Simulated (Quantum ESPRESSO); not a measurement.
A calculation with Quantum ESPRESSO 7.5 of AgI (native input, structure typed inline):

File pw.in:

```
&CONTROL
  calculation = 'scf'
  prefix = 'pwscf'
  outdir = './tmp'
  pseudo_dir = './pseudo'
  tprnfor = .true.
  tstress = .true.
  disk_io = 'low'
/
&SYSTEM
  ibrav = 0
  nat = 2
  ntyp = 2
  ecutwfc = 60
  ecutrho = 440
  nbnd = 20
  occupations = 'smearing'
  smearing = 'fd'
  degauss = 0.00367493
/
&ELECTRONS
  conv_thr = 4d-10
  electron_maxstep = 120
  mixing_beta = 0.5
/
ATOMIC_SPECIES
I    126.9045 I.pbe-n-kjpaw_psl.0.2.UPF
Ag   107.8682 Ag_ONCV_PBE-1.0.oncvpsp.upf
CELL_PARAMETERS angstrom
   0.0000000000    3.0845000000    3.0845000000
   3.0845000000    0.0000000000    3.0845000000
   3.0845000000    3.0845000000    0.0000000000
ATOMIC_POSITIONS crystal
I      0.5000000000    0.5000000000    0.5000000000
Ag     0.0000000000    0.0000000000    0.0000000000
K_POINTS automatic
8 8 8 0 0 0
```

pp_density.in

```
&INPUTPP
  prefix = 'pwscf'
  outdir = './tmp'
  filplot = 'density.dat'
  plot_num = 0
/
&PLOT
  nfile = 1
  filepp(1) = 'density.dat'
  iflag = 3
  output_format = 6
  fileout = 'density.cube'
/
```

Contents of pp_potential.in:

```
&INPUTPP
  prefix = 'pwscf'
  outdir = './tmp'
  filplot = 'potential.dat'
  plot_num = 11
/
&PLOT
  nfile = 1
  filepp(1) = 'potential.dat'
  iflag = 3
  output_format = 6
  fileout = 'potential.cube'
/
```

Potentials or basis: SSSP 1.3 efficiency PBE.

Run with:

```sh
$ OMP_NUM_THREADS=1 pw.x -in pw.in > pw.out
$ OMP_NUM_THREADS=1 pp.x -in pp_density.in > pp_density.out
$ OMP_NUM_THREADS=1 pp.x -in pp_potential.in > pp_potential.out
```

Measurements of this composition are mostly on another form, of space group No. 229.

Write the same calculation in another form: ASE script, structure from a P1 CIF.

As run:

The input run.py:

```python
import numpy as np
from ase.calculators.espresso import Espresso, EspressoProfile
from ase.io import read

atoms = read('AgI.cif')

input_data = {
    'control': {'calculation': 'scf', 'prefix': 'pwscf', 'outdir': './tmp', 'tprnfor': True, 'tstress': True, 'disk_io': 'nowf'},
    'system': {'ecutwfc': 60.0, 'ecutrho': 440.0, 'nbnd': 20, 'occupations': 'smearing', 'smearing': 'fd', 'degauss': 0.00367493},
    'electrons': {'conv_thr': 4e-10, 'electron_maxstep': 120, 'mixing_beta': 0.5},
}
pseudopotentials = {'Ag': 'Ag_ONCV_PBE-1.0.oncvpsp.upf', 'I': 'I.pbe-n-kjpaw_psl.0.2.UPF'}
profile = EspressoProfile(command='pw.x', pseudo_dir='pseudo')
atoms.calc = Espresso(profile=profile, input_data=input_data, pseudopotentials=pseudopotentials, kpts=(8, 8, 8), koffset=(0, 0, 0))

print(f'energy {atoms.get_potential_energy():.8f} eV')
print('forces (eV/A)')
print(np.round(atoms.get_forces(), 6))
print('stress (eV/A^3, Voigt)')
print(np.round(atoms.get_stress(), 8))
print(f'Fermi level {atoms.calc.get_fermi_level():.4f} eV')
```

Contents of AgI.cif:

```cif
data_AgI
_cell_length_a 4.36214173
_cell_length_b 4.36214173
_cell_length_c 4.36214173
_cell_angle_alpha 60.00000000
_cell_angle_beta 60.00000000
_cell_angle_gamma 60.00000000
_space_group_name_H-M_alt 'P1'
_space_group_name_Hall 'P 1'
_space_group_IT_number 1
loop_
_space_group_symop_operation_xyz
'x,y,z'
loop_
_atom_site_label
_atom_site_type_symbol
_atom_site_symmetry_multiplicity
_atom_site_Wyckoff_symbol
_atom_site_fract_x
_atom_site_fract_y
_atom_site_fract_z
_atom_site_occupancy
I1 I 1 a 0.5000000000 0.5000000000 0.5000000000 1
Ag1 Ag 1 a 0.0000000000 0.0000000000 0.0000000000 1
```

Potentials or basis: SSSP 1.3 efficiency PBE.

The run is started by

```bash
$ OMP_NUM_THREADS=1 python run.py
```

Both were run:

|  | native input, structure typed inline | ASE script, structure from a P1 CIF |
| --- | --- | --- |
| Pressure | -0.1 GPa | -0.1 GPa |
| Band gap on the k mesh | 0.74 eV, indirect (least direct gap 2.27 eV) | 0.74 eV, indirect (least direct gap 2.27 eV) |

Keys that steer only the numerical path or the files written may differ.

Caveat: spin-orbit coupling is left out, which moves the levels of the heavy elements.

Run times: of two timed runs behind this (PBE single point; inputs of 2 atoms), the shorter took 38 s of wall time and the longer 85 s, on one thread of Arm Neoverse V2 or Intel Xeon Platinum 8488C (Sapphire Rapids). The hosts were shared, so the times are rough.
